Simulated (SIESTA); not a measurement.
# PtAu: equation of state with PBEsol

PtAu:

```
Au Pt
1.0
     2.79914    0.00000    0.00000
    -1.39957    2.42412    0.00000
     0.00000    0.00000    4.83734
Au Pt
1 1
Direct
  0.00000 0.00000 0.50000
  0.66667 0.33333 0.00000
```

The cell comes from a database or a generator and needn't be the stable form of this composition.

| Item | Value |
| --- | --- |
| Program | SIESTA 5.4.2 |
| Task | equation of state |
| Functional | PBEsol |
| Potentials or basis | PseudoDojo 0.4 standard (PBEsol files) |
| Basis | DZP (energy shift 0.003 Ry; two zetas on semicore shells) |
| Grid cutoff | 800 Ry |
| Energy shift | 0.003 Ry |
| k mesh | 11 × 11 × 6 |
| Occupations | fermi-dirac, width 0.05 eV |
| Spin | no spin polarisation |

- Equilibrium volume: 16.15 Å³/atom
- Bulk modulus at fixed shape and positions: 222 GPa
- Pressure derivative of the bulk modulus: 5.5

Energy against volume, from the lowest point:
```
volume (Å³/atom)  energy (meV/atom)
          15.427              24.28
          15.755               6.65
          16.084               0.00
          16.412               2.82
          16.740              13.73
          17.068              32.12
          17.396              56.80
```

All runs of the series together: 6.4 min on 1 thread of Arm Neoverse V1, with other jobs on the host.

Caveat: short orbitals over semicore shells can move pressures by several GPa; the cell was scaled at fixed shape and fractional positions, which overstates the stiffness of a crystal with free parameters, most of all of layers and chains; the basis of atomic orbitals isn't converged, which shifts pressures, moduli and gaps. The run has no spin-orbit coupling, so splittings on Au, Pt are missing.
